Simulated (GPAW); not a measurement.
MgAl2Ge2 in GPAW: the effect of target pressure

Crystal: MgAl2Ge2.

```
Ge Al Mg
1.0
     4.09356    0.00000    0.00000
    -2.04678    3.54512    0.00000
     0.00000    0.00000    6.75412
Ge Al Mg
2 2 1
Direct
  0.33333 0.66667 0.24305
  0.66667 0.33333 0.75695
  0.33333 0.66667 0.63241
  0.66667 0.33333 0.36759
  0.00000 0.00000 0.00000
```

The cell comes from a database or a generator and needn't be the stable form of this composition.

Alike in all runs:

```yaml
Program: GPAW 26.7.0
Task: relaxation of cell and atoms
Functional: PBEsol
Potentials_or_basis: PAW data sets generated in the run's folder for this functional
Cutoff: 800 eV
Basis: pw
k_mesh: 5 × 5 × 3
Occupations: fermi-dirac, width 0.05 eV
Spin: no spin polarisation
```

Each run relaxes the cell or the atoms first.

Task: One run gave: relaxed volume 15.00 Å³/atom. Which target pressure did it use?
A. 5 GPa
B. 2 GPa
C. 0 GPa
D. 10 GPa
E. 30 GPa

Result: E.

```tsv
target pressure	target pressure	relaxed volume (Å³/atom)
0 GPa	-	19.78
2 GPa	2 GPa	19.04
5 GPa	5 GPa	18.31
10 GPa	10 GPa	17.36
20 GPa	20 GPa	16.00
30 GPa	30 GPa	15.00
```

Caveats: the real-space grid changes only in steps as the cell moves; the volume moved by over 15 % at a fixed basis, so the end points are rough (some runs).

Cost: 6 timed runs behind this (PBEsol cell relaxation; inputs of 5 atoms) needed 4 to 10 min of wall time each (median 8.8 min), on one thread of Arm Neoverse N1. The hosts were shared with other jobs.
